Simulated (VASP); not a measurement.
# EuO (Fm-3m) in VASP: notebook

The runs below take EuO through single point, relaxation of cell and atoms, with PBE.

Program: VASP 6.6.1. These are calculated values, not measurements. Logs are shortened: lines on timing, memory, paths and dates and some standing lists are left out, and cuts for length are marked.

**What was measured.**

A printed reference work, monograph reports, for a bulk crystal of EuO at 300 K: band gap 1.115 eV (optical).

The runs below are set against these values where they give the same quantity.

### Step 1. The crystal as given

Symmetry: Fm-3m, No. 225, cubic system. The conventional cell has a = 5.144 Å, b = 5.144 Å, c = 5.144 Å, α = 90.00°, β = 90.00°, γ = 90.00°. Around Eu (site symmetry m-3m) lie 6 O at 2.57 Å. O (site symmetry m-3m) has 6 Eu at 2.57 Å as nearest neighbours.

### Step 2. Single point, PBE, collinear spin, ferromagnetic start

File INCAR:

```
  PREC = Accurate
  ENCUT = 600
  EDIFF = 1E-6
  ISMEAR = 1
  SIGMA = 0.1
  LREAL = False
  LASPH = True
  NELM = 150
  ALGO = Normal
  ISIF = 2
  LWAVE = False
  LCHARG = False
  ISPIN = 2
  MAGMOM = 7 0
  LORBIT = 11
  LMAXMIX = 6
  GGA = PE
  AMIX = 0.2
  BMIX = 1E-4
  AMIX_MAG = 0.8
  BMIX_MAG = 1E-4
```

File KPOINTS:

```
Automatic mesh
0
Gamma
  12 12 12
```

File POSCAR:

```
EuO
1.0
    0.0000000000      2.5719500000      2.5719500000
    2.5719500000      0.0000000000      2.5719500000
    2.5719500000      2.5719500000      0.0000000000
Eu O
1 1
Direct
    0.0000000000      0.0000000000      0.0000000000
    0.5000000000      0.5000000000      0.5000000000
```

Potentials or basis: VASP PAW PBE potentials, release 64 (Eu, O).

On the command line:

```bash
cat potpaw_PBE.64/Eu/POTCAR potpaw_PBE.64/O/POTCAR > POTCAR
mpirun -np 1 vasp_std > vasp.out
```

OUTCAR:

```text
PREC = Accurate
   ENCUT = 600
   EDIFF = 1E-6
   ISMEAR = 1
   LREAL = False
   LASPH = True
   NELM = 150
   ISIF = 2
   ISPIN = 2
   LORBIT = 11
   GGA = PE
   AMIX = 0.2
   AMIX_MAG = 0.8

 ion  position               nearest neighbor table
   1  0.000  0.000  0.000-   2 2.57   2 2.57   2 2.57   2 2.57   2 2.57   2 2.57
   2  0.500  0.500  0.500-   1 2.57   1 2.57   1 2.57   1 2.57   1 2.57   1 2.57

  LATTYP: Found a face centered cubic cell.
 ALAT       =     5.1439000000

  Lattice vectors:

 A1 = (   0.0000000000,   2.5719500000,   2.5719500000)
 A2 = (   2.5719500000,   0.0000000000,   2.5719500000)
 A3 = (   2.5719500000,   2.5719500000,   0.0000000000)

Analysis of symmetry for initial positions (statically):
=====================================================================
 Subroutine PRICEL returns:
 Original cell was already a primitive cell.

 Routine SETGRP: Setting up the symmetry group for a
 face centered cubic supercell.

 Subroutine GETGRP returns: Found 48 space group operations
 (whereof 48 operations were pure point group operations)
 out of a pool of 48 trial point group operations.

The static configuration has the point symmetry O_h .

Analysis of symmetry for dynamics (positions and initial velocities):
=====================================================================
 Subroutine PRICEL returns:
 Original cell was already a primitive cell.

 Routine SETGRP: Setting up the symmetry group for a
 face centered cubic supercell.

 Subroutine GETGRP returns: Found 48 space group operations
 (whereof 48 operations were pure point group operations)
 out of a pool of 48 trial point group operations.

The dynamic configuration has the point symmetry O_h .

Analysis of structural, dynamic, and magnetic symmetry:
=====================================================================
 Subroutine PRICEL returns:
 Original cell was already a primitive cell.

 Routine SETGRP: Setting up the symmetry group for a
 face centered cubic supercell.

 Subroutine GETGRP returns: Found 48 space group operations
 (whereof 48 operations were pure point group operations)
 out of a pool of 48 trial point group operations.

The overall configuration has the point symmetry O_h .

 Subroutine INISYM returns: Found 48 space group operations
 (whereof 48 operations are pure point group operations),
 and found     1 'primitive' translations

----------------------------------------------------------------------------------------

                                     Primitive cell

  volume of cell :      34.0265

  direct lattice vectors                    reciprocal lattice vectors
     0.000000000  2.571950000  2.571950000    -0.194405023  0.194405023  0.194405023
     2.571950000  0.000000000  2.571950000     0.194405023 -0.194405023  0.194405023
     2.571950000  2.571950000  0.000000000     0.194405023  0.194405023 -0.194405023

  length of vectors
     3.637286572  3.637286572  3.637286572     0.336719378  0.336719378  0.336719378

  position of ions in fractional coordinates (direct lattice)
     0.000000000  0.000000000  0.000000000
     0.500000000  0.500000000  0.500000000

  ion indices of the primitive-cell ions
   primitive index   ion index
                 1           1
                 2           2

----------------------------------------------------------------------------------------

 KPOINTS: Automatic mesh

Automatic generation of k-mesh.
 Grid dimensions read from file:
 generate k-points for:   12   12   12

 Generating k-lattice:

  Cartesian coordinates                     Fractional coordinates (reciprocal lattice)
    -0.016200419  0.016200419  0.016200419     0.083333333  0.000000000  0.000000000
     0.016200419 -0.016200419  0.016200419     0.000000000  0.083333333  0.000000000
     0.016200419  0.016200419 -0.016200419     0.000000000  0.000000000  0.083333333

  Length of vectors
     0.028059948  0.028059948  0.028059948

  Shift w.r.t. Gamma in fractional coordinates (k-lattice)
     0.000000000  0.000000000  0.000000000

 Subroutine IBZKPT returns following result:
 ===========================================

 Found     72 irreducible k-points:

 Following reciprocal coordinates:
            Coordinates               Weight
  0.000000  0.000000  0.000000      1.000000
  0.083333  0.000000  0.000000      8.000000
  0.166667  0.000000  0.000000      8.000000
  0.250000  0.000000  0.000000      8.000000
  0.333333  0.000000  0.000000      8.000000
  0.416667  0.000000  0.000000      8.000000
[... 16 lines left out ...]
  0.500000  0.166667  0.000000     24.000000
 -0.416667  0.166667  0.000000     24.000000
 [... further k-points ...]
   k-points           NKPTS =     72   k-points in BZ     NKDIM =     72   number of bands    NBANDS=     19
   number of dos      NEDOS =    301   number of ions     NIONS =      2
   total plane-waves  NPLWV =  27000
   dimension x,y,z NGX =    30 NGY =   30 NGZ =   30
   dimension x,y,z NGXF=    60 NGYF=   60 NGZF=   60
   ions per type =               1   1
   NGX,Y,Z   is equivalent  to a cutoff of  13.71, 13.71, 13.71 a.u.
   NGXF,Y,Z  is equivalent  to a cutoff of  27.42, 27.42, 27.42 a.u.
 SYSTEM =  unknown system
   PREC   = accura    normal or accurate (medium, high low for compatibility)
   ISTART =      0    job   : 0-new  1-cont  2-samecut
   ICHARG =      2    charge: 1-file 2-atom 10-const
   ISPIN  =      2    spin polarized calculation?
   LNONCOLLINEAR =      F non collinear calculations
   LSORBIT =      F    spin-orbit coupling
   LASPH  =      T    aspherical Exc in radial PAW
   ENCUT  =  600.0 eV  44.10 Ry    6.64 a.u.   7.26  7.26  7.26*2*pi/ulx,y,z
   NELM   =    150;   NELMIN=  2; NELMDL= -5     # of ELM steps
   EDIFF  = 0.1E-05   stopping-criterion for ELM
   LREAL  =      F    real-space projection
[... 7 lines left out ...]
   TEBEG  =    0.0;   TEEND  =   0.0 temperature during run
   PSTRESS=    0.0 pullay stress
   NELECT =      23.0000    total number of electrons
   NUPDOWN=      -1.0000    fix difference up-down
   EMIN   =  10.00;   EMAX   =-10.00  energy-range for DOS
   EFERMI =   0.00;   METHOD = LEGACY
   ISMEAR =     1;   SIGMA  =   0.10  broadening in eV -4-tet -1-fermi 0-gaus
   EFERMI_NEDOS =   21; number of points for ismear=-14 and -15
   IALGO  =     38    algorithm
   IMIX   =      4    mixing-type and parameters
     AMIX     =   0.20;   BMIX     =  0.00
     AMIX_MAG =   0.80;   BMIX_MAG =  0.00
  volume/ion in A,a.u.               =      17.01       114.81
  Fermi-wavevector in a.u.,A,eV,Ry     =   1.436740  2.715045 28.085452  2.064223
  Thomas-Fermi vector in A             =   2.555895
   LORBIT       =     11    0 simple, 1 ext, 2 COOP (PROOUT), +10 PAW based schemes
   GGA     = PE    functional components
   LHFCALC =     F    Hartree Fock is set to
   AEXX    =    0.0000 exact exchange contribution
   IVDW    =     0    specifies the selected vdW correction
   LEPSILON=     F    determine dielectric tensor
   LRPA    =     F    only Hartree local field effects (RPA)
 spin polarized calculation
 Methfessel and Paxton  Order N= 1 SIGMA  =   0.10
  energy-cutoff  :      600.00
  volume of cell :       34.03
 maximum number of plane-waves:      1158
 NGX is ok and might be reduce to    30
   NGX = 15   NGY = 15   NGZ = 15

 number of electron      22.9999999 magnetization       6.9745485

 Free energy of the ion-electron system (eV)
  ---------------------------------------------------
  ext. energy  EPLUGINS =         0.00000000
  ---------------------------------------------------
  free energy    TOTEN  =       -22.01887218 eV

  energy without entropy =      -22.02162146  energy(sigma->0) =      -22.01978861

 E-fermi :   4.6864     XC(G=0): -10.8624

 val. band max:        4.6860184359   @ k =   0.5000   0.4167   0.0000
 cond. band min:       4.7081379704   @ k =   0.5000   0.4167   0.0000
 fundamental gap:      0.0221195345
 Fermi energy:         4.6864109900

 spin component 1

 k-point     1 :       0.0000    0.0000    0.0000
  band No.  band energies     occupation
      1     -36.8198      1.00000
      2     -15.2215      1.00000
      3     -15.2215      1.00000
      4     -15.2215      1.00000
      5     -14.0341      1.00000
      6       0.8323      1.00000
[... 11 lines left out ...]
     18       6.3192     -0.00000
     19       6.3192     -0.00000
[... 485 lines left out ...]
 k-point    24 :      -0.4167    0.1667    0.0000
  band No.  band energies     occupation
      1     -36.7186      1.00000
      2     -16.7291      1.00000
      3     -15.5115      1.00000
      4     -15.3484      1.00000
      5     -12.8084      1.00000
      6      -0.9695      1.00000
[... 11 lines left out ...]
     18       9.2198      0.00000
     19       9.8623      0.00000

 [... further k-points ...]

 spin component 2

 k-point     1 :       0.0000    0.0000    0.0000
  band No.  band energies     occupation
      1     -33.7645      1.00000
      2     -14.1187      1.00000
      3     -12.9206      1.00000
      4     -12.9206      1.00000
      5     -12.9206      1.00000
      6       0.8986      1.00000
[... 11 lines left out ...]
     18       9.4108      0.00000
     19       9.4108      0.00000
[... 485 lines left out ...]
 k-point    24 :      -0.4167    0.1667    0.0000
  band No.  band energies     occupation
      1     -33.6338      1.00000
      2     -15.5113      1.00000
      3     -13.2757      1.00000
      4     -13.0627      1.00000
      5     -11.9566      1.00000
      6      -0.6968      1.00000
[... 11 lines left out ...]
     18      10.6263      0.00000
     19      11.0057      0.00000

 [... further k-points ...]

------------------------ aborting loop because EDIFF is reached ----------------------------------------

  FORCE on cell =-STRESS in cart. coord.  units (eV):
  Direction    XX          YY          ZZ          XY          YZ          ZX
  --------------------------------------------------------------------------------------
  -------------------------------------------------------------------------------------
  Total       -0.9379167     -0.9379167     -0.9379167     -0.0000000     -0.0000000      0.0000000
  in kB      -44.1628690    -44.1628690    -44.1628690     -0.0000000     -0.0000000      0.0000000
  external PRESSURE =     -44.1628690 kB  Pullay stress =       0.0000000 kB

 VOLUME and BASIS-vectors are now :
 -----------------------------------------------------------------------------
  energy-cutoff  :      600.00
  volume of cell :       34.03
      direct lattice vectors                 reciprocal lattice vectors
     0.000000000  2.571950000  2.571950000    -0.194405023  0.194405023  0.194405023
     2.571950000  0.000000000  2.571950000     0.194405023 -0.194405023  0.194405023
     2.571950000  2.571950000  0.000000000     0.194405023  0.194405023 -0.194405023

 POSITION                                       TOTAL-FORCE (eV/Angst)
 -----------------------------------------------------------------------------------
      0.00000      0.00000      0.00000         0.000000      0.000000      0.000000
      2.57195      2.57195      2.57195        -0.000000     -0.000000     -0.000000
 -----------------------------------------------------------------------------------
    total drift:                                0.000000      0.000000      0.000000

  FREE ENERGIE OF THE ION-ELECTRON SYSTEM (eV)
  ---------------------------------------------------
  free  energy   TOTEN  =       -22.0188721812 eV

  energy  without entropy=      -22.0216214599  energy(sigma->0) =      -22.01978861

 total charge

# of ion       s       p       d       f       tot
--------------------------------------------------
    1        2.031   5.764   0.389   6.618  14.802
    2        1.552   3.392   0.000   0.000   4.944
--------------------------------------------------
tot          3.582   9.156   0.389   6.618  19.745

 magnetization (x)

# of ion       s       p       d       f       tot
--------------------------------------------------
    1       -0.012  -0.106   0.143   6.568   6.593
    2       -0.004  -0.094   0.000   0.000  -0.098
--------------------------------------------------
tot         -0.016  -0.200   0.143   6.568   6.495
```

Run time: 2 min. Hardware: 1 thread of Intel Xeon Platinum 8488C (Sapphire Rapids), shared host; peak memory 0.27 GiB.

Results:

| Item | Value |
| --- | --- |
| Free energy | -22.0189 eV |
| Pressure | -4.4 GPa |
| Band gap on the k mesh | none (metal or under the smearing width) |
| Net moment | 6.97 μB per cell |
| Site moments | Eu +6.59; O -0.10 μB |
| Valence electrons inside the program's atomic spheres | Eu 14.80; O 4.94 |

Levels at points of the mesh, in eV from the Fermi level:
Spin up:
```csv
k point,band 12,band 13,band 14,band 15,band 16,band 17,band 18,band 19
"(0.00, 0.00, 0.00)",-0.22,-0.22,0.08,0.08,0.08,1.63,1.63,1.63
"(0.50, 0.00, 0.00)",-0.26,-0.26,-0.25,-0.22,2.24,4.35,4.35,4.72
"(0.50, 0.50, 0.00)",-0.35,-0.35,-0.27,-0.03,-0.03,3.39,5.73,6.57
```
Spin down:
```tsv
k point	band 6	band 7	band 8	band 9	band 10	band 11
(0.00, 0.00, 0.00)	-3.79	-3.79	-3.79	0.67	2.75	2.75
(0.50, 0.00, 0.00)	-5.77	-4.84	-4.84	3.06	3.71	4.17
(0.50, 0.50, 0.00)	-3.83	-3.74	-3.74	-0.21	4.19	4.29
```

Caveat: spin-orbit coupling is left out, which moves the levels of the heavy elements; a cell with one magnetic atom can't hold antiferromagnetic order, which such compounds often take; without U or exact exchange the f levels are misplaced, which can close gaps and shift moments and volumes. The state reached can hang on the start; a lower one may exist.

### Step 3. Relaxation of cell and atoms, PBE, collinear spin, ferromagnetic start

File INCAR:

```
ALGO     = Normal         # electronic algorithm
AMIX     = 0.2          
AMIX_MAG = 0.8          
BMIX     = 1E-4         
BMIX_MAG = 1E-4         
EDIFF    = 1E-6           # SCF threshold, eV
EDIFFG   = -0.01          # ionic threshold
ENCUT    = 600            # plane-wave cutoff, eV
GGA      = PE             # functional
IBRION   = 2              # ionic algorithm
ISIF     = 3              # what is computed and relaxed
ISMEAR   = 1              # smearing method
ISPIN    = 2              # spin polarisation
LASPH    = T              # aspherical terms in the spheres
LCHARG   = F              # write CHGCAR
LMAXMIX  = 6              # l up to which the mixer works
LORBIT   = 11             # projections on sites
LREAL    = F              # projectors in reciprocal space
LWAVE    = F              # write WAVECAR
MAGMOM   = 7 0            # initial moments
NELM     = 150            # most SCF steps
NSW      = 90             # ionic steps
PREC     = Accurate       # precision mode
SIGMA    = 0.1            # smearing width, eV
```

File KPOINTS:

```
k-points
0
Gamma
  12 12 12
```

POSCAR is that of step 2.

Potentials or basis: VASP PAW PBE potentials, release 64 (Eu, O).

On the command line:

```bash
cat potpaw_PBE.64/Eu/POTCAR potpaw_PBE.64/O/POTCAR > POTCAR
mpirun -np 1 vasp_std > vasp.out
```

Wall time 8.1 min (1 thread of Intel Xeon Platinum 8488C (Sapphire Rapids), shared host); peak memory 0.28 GiB.

Results (log left out):

```yaml
Free_energy: -22.0441 eV
Relaxed_volume: 16.17 Å³/atom
Relaxed_cell: a = 3.576 Å, b = 3.576 Å, c = 3.576 Å, α = 60.00°, β = 60.00°, γ = 60.00°
Space_group_after_relaxing_to_0.05_Å: Fm-3m (No. 225)
Energy_gained_by_relaxing: 12.6 meV/atom
Ionic_steps: 9
Pressure_after_relaxing: -0.1 GPa
Band_gap_on_the_k_mesh: none (metal or under the smearing width)
Net_moment: 6.96 μB per cell
Site_moments: Eu +6.58; O -0.10 μB
Valence_electrons_inside_the_program's_atomic_spheres: Eu 14.83; O 4.96
```

The path:
| step | energy change (eV) | largest force (eV/Å) | pressure (GPa) | volume (Å³) |
| --- | --- | --- | --- | --- |
| 1 | 0.0000 | 0.0000 | -4.42 | 34.03 |
| 2 | -0.0223 | 0.0000 | 1.76 | 31.77 |
| 3 | -0.0253 | 0.0000 | 0.11 | 32.30 |
| 4 | -0.0252 | 0.0000 | -0.17 | 32.35 |
| 5 | -0.0252 | 0.0000 | -0.24 | 32.34 |
| 6 | -0.0253 | 0.0000 | -0.28 | 32.33 |
| 7 | -0.0253 | 0.0000 | -0.16 | 32.33 |
| 8 | -0.0253 | 0.0000 | -0.10 | 32.33 |
| 9 | -0.0253 | 0.0000 | -0.08 | 32.33 |

Final structure:
```xyz
2
Lattice="0.0000 2.5286 2.5286 2.5286 0.0000 2.5286 2.5286 2.5286 0.0000" Properties=species:S:1:pos:R:3 pbc="T T T"
Eu    0.0000    0.0000    0.0000
O     2.5286    2.5286    2.5286
```

Levels at points of the mesh, in eV from the Fermi level:
Spin up:
| k point | band 12 | band 13 | band 14 | band 15 | band 16 | band 17 | band 18 | band 19 |
| --- | --- | --- | --- | --- | --- | --- | --- | --- |
| (0.00, 0.00, 0.00) | -0.24 | -0.19 | 0.09 | 0.09 | 0.09 | 1.60 | 1.60 | 1.60 |
| (0.50, 0.00, 0.00) | -0.28 | -0.28 | -0.27 | -0.23 | 2.32 | 4.51 | 4.51 | 5.04 |
| (0.50, 0.50, 0.00) | -0.37 | -0.37 | -0.29 | -0.02 | -0.02 | 3.66 | 5.93 | 6.87 |
Spin down:
```
           k point  band 4  band 5  band 6  band 7  band 8  band 9  band 10  band 11  band 12  band 13
(0.00, 0.00, 0.00)  -17.54  -17.54   -3.93   -3.93   -3.93    0.94     2.73     2.73     2.73     3.63
(0.50, 0.00, 0.00)  -17.65  -16.29   -5.99   -5.08   -5.08    3.16     3.68     4.11     4.11     4.52
(0.50, 0.50, 0.00)  -18.03  -18.03   -3.85   -3.83   -3.83   -0.37     4.16     4.24     4.37     4.37
```

Caveat: spin-orbit coupling is left out, which moves the levels of the heavy elements; a cell with one magnetic atom can't hold antiferromagnetic order, which such compounds often take; without U or exact exchange the f levels are misplaced, which can close gaps and shift moments and volumes.

(Continued in part 2 of 2.)
